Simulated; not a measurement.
# ZrO2 (Fm-3m): further runs

Aim: see how the results for ZrO2 move with the level of theory and the settings. Levels: PBEsol+U, BLYP. Tasks: relaxation of cell and atoms.

All numbers are computed with an electronic-structure code; they aren't measurements. Logs are shortened: lines on timing, memory, paths and dates and some standing lists are left out, and cuts for length are marked.

### 1 The crystal as given

It takes space group Fm-3m (No. 225, cubic). The conventional cell has a = 5.090 Å, b = 5.090 Å, c = 5.090 Å, α = 90.00°, β = 90.00°, γ = 90.00°. Zr (site symmetry m-3m) is surrounded by 8 O at 2.20 Å. O (site symmetry -43m) has 4 Zr at 2.20 Å as nearest neighbours.

Measurements of this composition are mostly on another form, of space group No. 14.

### 2 Relaxation of cell and atoms, PBEsol+U

The input, input.yaml:

```yaml
crystal:
  lattice:
    - [0.0, 2.5450727058, 2.5450727058]
    - [2.5450727058, 0.0, 2.5450727058]
    - [2.5450727058, 2.5450727058, 0.0]
  atoms:
    - { symbol: Zr, position: [0.0, 0.0, 0.0] }
    - { symbol: O, position: [0.75, 0.75, 0.75] }
    - { symbol: O, position: [0.25, 0.25, 0.25] }
hamiltonian:
  xc: pbesol
  pseudopotentials: { kind: paw }
  hubbard: { sites: [{ species: Zr, l: d, u_eff: 1.0 }] }
kpoints:
  mp_grid: { grid: [9, 9, 9] }
scf:
  occupations: { method: fermi_dirac, width: 0.05 }
output:
  forces: true
  stress: true
  write_density: true
  write_potential: true
  elf: true
  volumetric_format: npy
relax:
  f_tol: 0.01
  max_steps: 40
  cell: { stress_tol: 0.05 }
```

Potentials or basis: built-in PAW.

Run with:

```console
dft run input.yaml --threads 2 --pin off --max-ram 5120MiB --backend cpu --events-out ev --progress --plain --runs-dir out
```

Output:

```text
Warning: RAYON_NUM_THREADS=2 ignored (pool sized by the plan → 2); use --threads N
Zr: projections on atomic orbitals take those of the free atom [Ar 3d10] 4s2 4p6 4d2 5s2, of charge +0.00 (hamiltonian.pseudopotentials.projection_atoms); the dataset's partial waves leave at most 4.4e-6 of an orbital's norm unspanned inside its sphere
O: projections on atomic orbitals take those of the free atom [He] 2s2 2p4, of charge +0.00 (hamiltonian.pseudopotentials.projection_atoms); the dataset's partial waves leave at most 1.9e-8 of an orbital's norm unspanned inside its sphere
Engine: dft, aarch64-unknown-linux-gnu
Pseudopotentials: kind: paw
Pseudopotential: Zr, paw, valence charge 12, recommended cutoff 420 eV (normal), Zr.paw
Pseudopotential: O, paw, valence charge 6, recommended cutoff 420 eV (normal), O.paw
Functional definition: PBEsol
  exchange = pbesol_x
  correlation = pbesol_c
Crystal: 3 atoms, lattice volume = 32.971 Å³
Basis set: ecut = 420 eV, 645 PW (Γ), exchange–correlation on 50×50×50 points (8 copies of the dense FFT grid, shifted against one another)
Bands: 16, of which v1, the nominal top of the filled ones, is band 12 counted from 1 (11 counted from 0)
Symmetry: 48 space group operations
Space group: Fm-3m (ITA 225), of the structure as read, at distance tolerance 3.2e-5 Å
k-points: 35 of 729
Non-local potential: Zr, projectors of the file, l = 0: 3, l = 1: 2, l = 2: 2, l = 3: 2
Non-local potential: O, projectors of the file, l = 0: 2, l = 1: 2, l = 2: 1
PAW form: soft (Blöchl's): semilocal exchange-correlation on the pseudo side does not see the compensation charge
PAW frozen core: Zr, regenerated for the run's functional, and the local potential with it (the file was generated under x = pbe(κ = 0.804, μ = 0.2195149727645171), c = pbe(β = 0.06672455060314922))
PAW frozen core: O, regenerated for the run's functional, and the local potential with it (the file was generated under x = pbe(κ = 0.804, μ = 0.2195149727645171), c = pbe(β = 0.06672455060314922))
PAW one-centre angular grid: Zr, 590 points (default); XC on 64 Gauss nodes
PAW one-centre angular grid: O, 110 points (default); XC on 64 Gauss nodes
Initial density: superposition of atomic densities (chi_scale 0.1, normalization cell, long waves kept (reshape's long-wave potential 0.00 eV rms))
Initial wavefunctions: pseudopotential atomic-orbital guess
Functional: x = pbesol(κ = 0.804, μ = 0.12345679012345678), c = pbesol(β = 0.046)
SCF iter   1: F=—  HF=-5254.887201 eV  |F-HF|=—  |Δ(HF+E_count)|=         —  Δρ=5.46e-2  dr2=9.35e-1  ethr=3.10e-3  ⟨swp⟩=5.6  Hψ=2492  notcnv=0
preconditioner: auto → none  [insulator: Δε(μ)=3.930 eV  Ē_g=17.533 eV  σ=0.050 eV  W_gap=1.00  n_scr=14 (ndim 8)  ℏωp=30.3 eV  f_vac=0.000  D(μ)=0.00/eV (n_scr^D=0)  ε∞_Penn≈4.0]
SCF iter   2: F=—  HF=-5254.816892 eV  |F-HF|=—  |Δ(HF+E_count)|=   7.03e-2  Δρ=4.12e-2  dr2=2.92e-1  ethr=3.10e-3  ⟨swp⟩=2.5  Hψ=1209  notcnv=0
SCF iter   3: F=—  HF=-5254.804403 eV  |F-HF|=—  |Δ(HF+E_count)|=   1.25e-2  Δρ=1.63e-2  dr2=1.03e-1  ethr=1.22e-3  ⟨swp⟩=2.1  Hψ=950  notcnv=0
SCF iter   4: F=—  HF=-5254.796292 eV  |F-HF|=—  |Δ(HF+E_count)|=   8.11e-3  Δρ=2.33e-3  dr2=9.25e-4  ethr=4.31e-4  ⟨swp⟩=2.0  Hψ=920  notcnv=0
SCF iter   5: F=—  HF=-5254.796760 eV  |F-HF|=—  |Δ(HF+E_count)|=   4.68e-4  Δρ=3.78e-4  dr2=2.69e-5  ethr=3.85e-6  ⟨swp⟩=2.3  Hψ=1027  notcnv=0
SCF iter   6: F=—  HF=-5254.796760 eV  |F-HF|=—  |Δ(HF+E_count)|=   4.20e-7  Δρ=9.63e-5  dr2=2.80e-6  ethr=1.12e-7  ⟨swp⟩=2.0  Hψ=763  notcnv=0
SCF iter   7: F=-5254.796759 eV  HF=-5254.796759 eV  |F-HF|=4.89e-8  |Δ(HF+E_count)|=   4.48e-7  Δρ=1.53e-5  dr2=6.85e-8  ethr=4.17e-10  ⟨swp⟩=6.5  Hψ=3567  notcnv=0
SCF 1 converged in 7 iterations: F = -5254.796759 eV  dr2 = 6.85e-8
relax step   1: F+E_penalty+E_count = -5254.79675940 eV  Δ(F+E_penalty+E_count) = +0.000e0 eV  max|allowed force component| = 3.566e-18 eV/Å  Δτ_max = 0.0000 Å  P = -2.558 GPa  Ω = 32.971 Å³  (7 SCF iters, dr2 threshold 1.00e-7 eV, accepted)
Crystal: 3 atoms, lattice volume = 32.575 Å³
Basis set: ecut = 420 eV, 609 PW (Γ), exchange–correlation on 50×50×50 points (8 copies of the dense FFT grid, shifted against one another)
Initial density: handed on by an earlier stage of this run
Initial wavefunctions: those handed on with the density
iter 1 solved again at ethr=5.20e-6 eV; its pass at ethr=3.10e-3 eV (dr2=1.25e-3 eV) is discarded
SCF iter   1: F=—  HF=-5254.801395 eV  |F-HF|=—  |Δ(HF+E_count)|=         —  Δρ=1.94e-3  dr2=1.01e-3  ethr=5.20e-6  ⟨swp⟩=2.1  Hψ=3372  notcnv=0
preconditioner: auto → none  [insulator: Δε(μ)=3.614 eV  Ē_g=17.440 eV  σ=0.050 eV  W_gap=1.00  n_scr=14 (ndim 8)  ℏωp=30.5 eV  f_vac=0.019  D(μ)=0.00/eV (n_scr^D=0)  ε∞_Penn≈4.1]
SCF iter   2: F=—  HF=-5254.801222 eV  |F-HF|=—  |Δ(HF+E_count)|=   1.73e-4  Δρ=1.14e-3  dr2=3.72e-4  ethr=4.20e-6  ⟨swp⟩=2.0  Hψ=840  notcnv=0
SCF iter   3: F=—  HF=-5254.801136 eV  |F-HF|=—  |Δ(HF+E_count)|=   8.63e-5  Δρ=2.82e-4  dr2=2.54e-5  ethr=1.55e-6  ⟨swp⟩=2.0  Hψ=782  notcnv=0
SCF iter   4: F=—  HF=-5254.801137 eV  |F-HF|=—  |Δ(HF+E_count)|=   8.78e-7  Δρ=7.90e-5  dr2=1.45e-6  ethr=1.06e-7  ⟨swp⟩=2.3  Hψ=855  notcnv=0
SCF iter   5: F=-5254.801138 eV  HF=-5254.801138 eV  |F-HF|=1.23e-8  |Δ(HF+E_count)|=   8.27e-7  Δρ=7.73e-6  dr2=1.27e-8  ethr=1.25e-9  ⟨swp⟩=8.1  Hψ=3385  notcnv=0
SCF 2 converged in 5 iterations: F = -5254.801138 eV  dr2 = 1.27e-8
[... 15 lines left out ...]
SCF iter   2: F=—  HF=-5254.799528 eV  |F-HF|=—  |Δ(HF+E_count)|=   1.93e-7  Δρ=4.49e-5  dr2=2.11e-7  ethr=1.84e-9  ⟨swp⟩=2.0  Hψ=840  notcnv=0
SCF iter   3: F=—  HF=-5254.799528 eV  |F-HF|=—  |Δ(HF+E_count)|=   7.84e-8  Δρ=2.52e-5  dr2=7.70e-8  ethr=8.80e-10  ⟨swp⟩=2.0  Hψ=798  notcnv=0
SCF iter   4: F=—  HF=-5254.799528 eV  |F-HF|=—  |Δ(HF+E_count)|=   1.22e-8  Δρ=2.63e-6  dr2=6.53e-10  ethr=3.21e-10  ⟨swp⟩=2.0  Hψ=823  notcnv=0
SCF iter   5: F=-5254.799528 eV  HF=-5254.799528 eV  |F-HF|=2.73e-12  |Δ(HF+E_count)|=  4.92e-10  Δρ=4.15e-7  dr2=2.17e-11  ethr=1.00e-12  ⟨swp⟩=4.4  Hψ=2905  notcnv=0
SCF 4 converged in 5 iterations: F = -5254.799528 eV  dr2 = 2.17e-11
relax step   4: F+E_penalty+E_count = -5254.79952790 eV  Δ(F+E_penalty+E_count) = +1.408e-3 eV  max|allowed force component| = 2.371e-17 eV/Å  Δτ_max = 0.0000 Å  P = -0.086 GPa  Ω = 32.641 Å³  stress off target by 8.58e-2 GPa  SCF on the basis re-selected at this cell (its energy is not comparable with the rows above)  (5 SCF iters)
basis re-selected at this cell: Δ(F+E_penalty+E_count) = +1.408e-3 eV, ΔP = -0.078 GPa vs the last step (what re-selecting the basis moved, of the pressure what is left beyond the Pulay correction that the steps carried, after the strain that the cell walked since its last selection, with what the two solves' SCF thresholds leave and, on support functions, any second-order correction that the steps lacked; it is no measure of the basis error at this ecutwfc). The dense FFT grid was sized anew with the basis: this SCF ran on 24×24×24 points, the steps before it on 25×25×25, so part of this shift can come from that change (see relax.cell in the input reference). This SCF's stress stands 8.58e-2 GPa from its target on what of the cell is left free (relax.cell.stress_tol is 5.00e-2 GPa) and its largest allowed force component is 2.37e-17 eV/Å (relax.f_tol is 1.00e-2 eV/Å): not within both, so this SCF does not close the relaxation
Crystal: 3 atoms, lattice volume = 32.631 Å³
iter 1 solved again at ethr=3.94e-9 eV; its pass at ethr=3.10e-3 eV (dr2=9.47e-7 eV) is discarded
SCF iter   1: F=—  HF=-5254.799581 eV  |F-HF|=—  |Δ(HF+E_count)|=         —  Δρ=5.34e-5  dr2=7.60e-7  ethr=3.94e-9  ⟨swp⟩=2.6  Hψ=3379  notcnv=0
preconditioner: auto → none  [insulator: Δε(μ)=3.592 eV  Ē_g=17.420 eV  σ=0.050 eV  W_gap=1.00  n_scr=14 (ndim 8)  ℏωp=30.5 eV  f_vac=0.020  D(μ)=0.00/eV (n_scr^D=0)  ε∞_Penn≈4.1]
SCF iter   2: F=—  HF=-5254.799581 eV  |F-HF|=—  |Δ(HF+E_count)|=   1.29e-7  Δρ=3.12e-5  dr2=2.82e-7  ethr=3.17e-9  ⟨swp⟩=2.0  Hψ=840  notcnv=0
SCF iter   3: F=—  HF=-5254.799581 eV  |F-HF|=—  |Δ(HF+E_count)|=   6.58e-8  Δρ=7.68e-6  dr2=1.89e-8  ethr=1.17e-9  ⟨swp⟩=2.0  Hψ=783  notcnv=0
SCF iter   4: F=-5254.799581 eV  HF=-5254.799581 eV  |F-HF|=4.84e-10  |Δ(HF+E_count)|=  3.87e-10  Δρ=2.15e-6  dr2=1.07e-9  ethr=7.66e-11  ⟨swp⟩=6.9  Hψ=2810  notcnv=0
SCF 5 converged in 4 iterations: F = -5254.799581 eV  dr2 = 1.07e-9
relax step   5: F+E_penalty+E_count = -5254.79958066 eV  Δ(F+E_penalty+E_count) = -5.276e-5 eV  max|allowed force component| = 1.773e-17 eV/Å  Δτ_max = 0.0000 Å  P = -0.001 GPa  Ω = 32.631 Å³  energy of the carried Pulay correction = +4.983e-5 eV  (4 SCF iters, dr2 threshold 1.84e-8 eV, accepted)
iter 1 solved again at ethr=4.30e-8 eV; its pass at ethr=3.10e-3 eV (dr2=1.03e-5 eV) is discarded
SCF iter   1: F=—  HF=-5254.799582 eV  |F-HF|=—  |Δ(HF+E_count)|=         —  Δρ=2.14e-6  dr2=1.02e-9  ethr=4.30e-8  ⟨swp⟩=3.5  Hψ=4380  notcnv=0
eigensolver tolerance schedule: the retry pair's looser diagonalisation over-reported the residual by 10141.77 of it (diagonalisation noise at 0.16 of the residual, at the tolerance the schedule requests for it); recorded, not acted on — ethr = c·dr2/N_el stays at c = 1.0e-1
preconditioner: auto → none  [insulator: Δε(μ)=3.591 eV  Ē_g=17.420 eV  σ=0.050 eV  W_gap=1.00  n_scr=14 (ndim 8)  ℏωp=30.5 eV  f_vac=0.020  D(μ)=0.00/eV (n_scr^D=0)  ε∞_Penn≈4.1]
SCF iter   2: F=—  HF=-5254.799581 eV  |F-HF|=—  |Δ(HF+E_count)|=   8.97e-7  Δρ=1.16e-6  dr2=2.52e-10  ethr=4.24e-12  ⟨swp⟩=2.7  Hψ=1123  notcnv=0
SCF iter   3: F=—  HF=-5254.799581 eV  |F-HF|=—  |Δ(HF+E_count)|=  2.00e-10  Δρ=6.57e-7  dr2=1.28e-10  ethr=1.05e-12  ⟨swp⟩=2.0  Hψ=762  notcnv=0
SCF iter   4: F=-5254.799581 eV  HF=-5254.799581 eV  |F-HF|=1.82e-12  |Δ(HF+E_count)|=  3.00e-11  Δρ=1.23e-7  dr2=3.37e-12  ethr=1.00e-12  ⟨swp⟩=4.4  Hψ=2725  notcnv=0
SCF 6 converged in 4 iterations: F = -5254.799581 eV  dr2 = 3.37e-12
relax step   6: F+E_penalty+E_count = -5254.79958066 eV  Δ(F+E_penalty+E_count) = -1.082e-10 eV  max|allowed force component| = 1.388e-17 eV/Å  Δτ_max = 0.0000 Å  P = -0.002 GPa  Ω = 32.631 Å³  stress off target by 2.40e-3 GPa  SCF on the basis re-selected at this cell (its energy is not comparable with the rows above)  (4 SCF iters)
basis re-selected at this cell: Δ(F+E_penalty+E_count) = -1.082e-10 eV, ΔP = -0.001 GPa vs the last step (what re-selecting the basis moved, of the pressure what is left beyond the Pulay correction that the steps carried, after the strain that the cell walked since its last selection, with what the two solves' SCF thresholds leave and, on support functions, any second-order correction that the steps lacked; it is no measure of the basis error at this ecutwfc). This SCF's stress stands 2.40e-3 GPa from its target on what of the cell is left free (relax.cell.stress_tol is 5.00e-2 GPa) and its largest allowed force component is 1.39e-17 eV/Å (relax.f_tol is 1.00e-2 eV/Å): within both
SCF converged after 4 iterations
Free energy (F): -5254.799581 eV
Harris-Foulkes:  -5254.799581 eV  (|F-HF|=1.82e-12)
Internal energy: -5254.799581 eV  (E = F + TS)
E sigma→0 (E₀):  -5254.799581 eV
Fermi energy:    14.055899 eV
--- Per-component energies (eV) ---
  E_band       = -58.520308
  E_kinetic    = 687.080812
  E_local      = -1130.630005  (includes V_loc(G=0)·N_el)
  E_nonlocal   = 173.223411
  E_hartree    = 371.684263
  E_xc         = -308.965277
  E_vxc        = -381.026174  (∫ρ·V_xc dr)
  E_hubbard    = 0.821311  (on-site DFT+U / exact-exchange correction)
  E_vhub       = 0.574895  (the Hubbard potential's part of the band-sum identity)
  E_paw        = -3203.441629  (= ΣΔE_a)
  E_vpaw       = -151.116851  (= ΣTr[D̂ρ^β])
  E_aug_tail   = 0.005048  (compensation charges beyond the density's cutoff)
  E_ewald      = -1844.813811
  E_core_change = 0.236296  (= ΣΔE_core)
  E_smearing   = -0.000000  (= −TS)
  E_closure    = 0.000000  (closes the sum)
  Σ components = -5254.799581   (vs F -5254.799581, Δ=0.00e0)
--- Forces (eV/Å), atoms counted from 1 ---
  atom   1  Zr    -0.00000000    -0.00000000    -0.00000000
  atom   2  O     -0.00000000    -0.00000000    -0.00000000
  atom   3  O      0.00000000     0.00000000     0.00000000
  max |Σ_I F_I| component: 1.73e-18 eV/Å
--- Stress (GPa, compression-positive) ---
       -0.002404       0.000000      -0.000000
        0.000000      -0.002404      -0.000000
       -0.000000       0.000000      -0.002404
  P = ⅓ Tr σ = -0.0024 GPa (-0.024 kbar)
--- Band table (eV; the first three rows and the last of 35) ---
  k-point 0: bands = ["-35.8121", "-13.6620", "-13.6620", "-13.6620", "-5.9387", "-3.2670", "6.9656", "6.9656", "6.9656", "11.7208", "11.7208", "11.7208", "15.8108", "15.8108", "18.6546", "21.8350"]
  k-point 1: bands = ["-35.8062", "-13.7567", "-13.6708", "-13.6708", "-5.7561", "-3.3950", "7.0871", "7.0871", "7.3054", "11.4113", "11.4959", "11.4959", "16.0446", "16.0446", "19.0609", "21.3622"]
  k-point 2: bands = ["-35.7906", "-13.9823", "-13.6930", "-13.6930", "-5.3276", "-3.6549", "7.4003", "7.4003", "8.1427", "10.7564", "11.0555", "11.0555", "16.4424", "16.4424", "19.2157", "21.1786"]
  k-point 34: bands = ["-35.7457", "-14.2055", "-14.0909", "-13.8393", "-4.1386", "-4.0482", "7.3326", "7.7324", "9.5627", "9.9860", "10.9991", "11.9155", "16.7757", "17.0358", "18.6852", "18.8852"]
Occupation matrices written to <dir>
--- Relaxed structure (4 steps of the walk, 4 accepted, 2 SCFs on fresh bases) ---
  F+E_penalty+E_count = -5254.79958066 eV   max|allowed force component| = 1.388e-17 eV/Å   (the final SCF, on the basis selected at the relaxed cell)
  cell:  # Å, volume = 32.6307 Å³
    - [1.9266875499386447e-34, 2.5362882156914366, 2.5362882156914366]
    - [2.5362882156914366, 3.4552991598073216e-34, 2.5362882156914366]
    - [2.5362882156914366, 2.5362882156914366, 2.4203017156254052e-34]
  atoms:
    - { symbol: Zr, position: [-2.5387489325138313e-36, -2.0625089872191418e-36, 6.291191260094413e-36] }
    - { symbol: O, position: [0.7499999999999999, 0.7499999999999999, 0.7499999999999999] }
    - { symbol: O, position: [0.25, 0.25, 0.25] }
```

Wall time 5.6 s (2 threads of Arm Neoverse V1, shared host); peak memory 0.32 GiB.

What came out:

* Free energy: -5254.7996 eV
* Relaxed volume: 10.88 Å³/atom
* Relaxed cell: a = 3.587 Å, b = 3.587 Å, c = 3.587 Å, α = 60.00°, β = 60.00°, γ = 60.00°
* Space group after relaxing (to 0.05 Å): Fm-3m (No. 225)
* Energy gained by relaxing: 0.9 meV/atom
* Ionic steps: 6
* Pressure after relaxing: 0.0 GPa
* Band gap on the k mesh: 3.59 eV, indirect (least direct gap 4.06 eV)

Step by step:
```tsv
step	energy change (eV)	largest force (eV/Å)	volume (Å³)
1	0.0000	0.0000	32.97
2	-0.0044	0.0000	32.57
3	-0.0042	0.0000	32.64
4	-0.0028	0.0000	32.64
5	-0.0028	0.0000	32.63
6	-0.0028	0.0000	32.63
```

Final structure:
```
Zr O
1.0
     0.00000    2.53629    2.53629
     2.53629    0.00000    2.53629
     2.53629    2.53629    0.00000
Zr O
1 2
Direct
  0.00000 0.00000 0.00000
  0.75000 0.75000 0.75000
  0.25000 0.25000 0.25000
```

Eigenvalues of the final occupation matrices:
| site | spin | trace | eigenvalues |
| --- | --- | --- | --- |
| site 1 | 1 | 1.07 | 0.14 0.14 0.26 0.26 0.26 |

Caveat: odd divisions of the mesh miss points on the zone boundary, where band edges often lie, so the gap on the mesh can be too wide; the plane-wave basis is chosen anew once the cell has moved, so the energies of steps on either side of that aren't comparable; the pressure holds a Pulay correction of +0.7 GPa for the finite cutoff; the PAW data sets come from PBE, with cores solved anew for the run's functional, which leaves a small shift of forces and pressure. A k mesh can miss the band edges.

[end of part 1 of 2]
